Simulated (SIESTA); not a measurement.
**MoW under changes of volume**

One of the cells (15.831 Å³/atom); the others are scaled copies at fixed shape and fractional positions:

```
W Mo
1.0
     1.57928   -2.23430    0.00000
     1.57928    2.23430    0.00000
     0.00000    0.00000    4.48659
W Mo
1 1
Direct
  0.50000 0.50000 0.50000
  0.00000 0.00000 0.00000
```

The cell comes from a database or a generator and needn't be the stable form of this composition.

| Item | Value |
| --- | --- |
| Program | SIESTA 5.4.2 |
| Functional | PBEsol |
| Potentials or basis | PseudoDojo 0.4 standard (PBEsol files) |
| Basis | DZP (energy shift 0.003 Ry; two zetas on semicore shells) |
| Grid cutoff | 800 Ry |
| Energy shift | 0.003 Ry |
| k mesh | 10 × 10 × 6 |
| Occupations | fermi-dirac, width 0.05 eV |
| Spin | no spin polarisation |

| volume (Å³/atom) | energy over the lowest point (meV/atom) | pressure (GPa) |
| --- | --- | --- |
| 14.881 | 47.19 | 19.1 |
| 15.198 | 17.27 | 11.4 |
| 15.515 | ? | ? |
| 15.831 | 0.00 | -2.1 |
| 16.148 | 10.04 | -7.8 |
| 16.465 | 30.72 | -12.9 |
| 16.781 | 60.89 | -17.5 |

Problem. What does the run at 15.515 Å³/atom give?

Solution. Energy over the lowest point 1.98 meV/atom; pressure 4.3 GPa.

Worked out: A Birch-Murnaghan fit of order 3 (a polynomial in V^(-2/3)) to the other rows has its minimum at 15.72 Å³/atom with B0 = V·E''(V) = 310 GPa and B' = 4.3 at fixed shape and positions, which overstates the stiffness. It gives 2.02 meV/atom at 15.515 Å³/atom, against the run's 1.98, and -dE/dV = 4.2 GPa, against 4.3.

Energies are extrapolated to zero smearing.

Caveats: short orbitals over semicore shells can move pressures by several GPa; the basis of atomic orbitals isn't converged, which shifts pressures, moduli and gaps.

Timing: 7 timed runs behind this (PBEsol single point; inputs of 2 atoms) took 98 s to 1.8 min of wall time each (median 1.7 min), on one thread of Arm Neoverse V1. Launch command of the longest: `siesta MoW.fdf > MoW.out 2>&1`. The hosts were shared with other jobs, which can slow a run.
